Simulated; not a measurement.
Zr2CN:

```
CELL_PARAMETERS angstrom
1.64498 0.94973 5.37262
-1.64498 0.94973 5.37262
0.00000 -1.89946 5.37262
ATOMIC_POSITIONS crystal
Zr 0.25093 0.25093 0.25093
Zr 0.74907 0.74907 0.74907
N 0.50000 0.50000 0.50000
C 0.00000 0.00000 0.00000
```

The cell comes from a database or a generator and needn't be the stable form of this composition.

- Program: an electronic-structure code
- Task: single point
- Functional: PBEsol
- Potentials or basis: all-electron LAPW, scalar-relativistic
- Cutoff: 273 eV (chosen from the basis error)
- Basis error allowed: 0.001 eV/atom
- k mesh: 9 × 9 × 9
- Occupations: fermi-dirac, width 0.05 eV
- Spin: no spin polarisation

On this cell: pressure -5.8 GPa; largest force 0.088 eV/Å; band gap on the k mesh none (metal or under the smearing width).

The same run follows on a disturbed copy (atoms moved at random, drawn with an rms of 0.05 Å):

```
Zr N C
1.0
     1.64498    0.94973    5.37262
    -1.64498    0.94973    5.37262
     0.00000   -1.89946    5.37262
Zr N C
2 1 1
Cartesian
  0.0444 0.0132 4.0784
  -0.0440 0.0082 12.0939
  -0.0202 0.0209 8.0748
  0.0148 -0.0215 0.0452
```

Question: What does the disturbed cell give?

Answer: The energy (extrapolated to zero smearing) moves by +8.7 meV/atom; pressure -5.4 GPa; largest force 0.567 eV/Å; band gap on the k mesh none (metal or under the smearing width).

Forces on the atoms (eV/Å):
```
Zr  -0.396 -0.155 -0.242
Zr   0.406 -0.109  0.381
N    0.193 -0.138  0.185
C   -0.203  0.402 -0.323
```

Stress tensor (GPa, compression positive):
```
-5.63  0.68  1.27
 0.68 -5.76  0.06
 1.27  0.06 -4.73
```

Cost: of two timed runs behind this (PBEsol single point; inputs of 4 atoms), the shorter took 30 s of wall time and the longer 4 min, on 2 threads of Arm Neoverse V2. Launch command: `dft run input.yaml --threads 2 --pin off --max-ram 8192MiB --backend cpu --events-out ev --progress --plain --runs-dir out`. The hosts were shared with other jobs. The program was a development build.
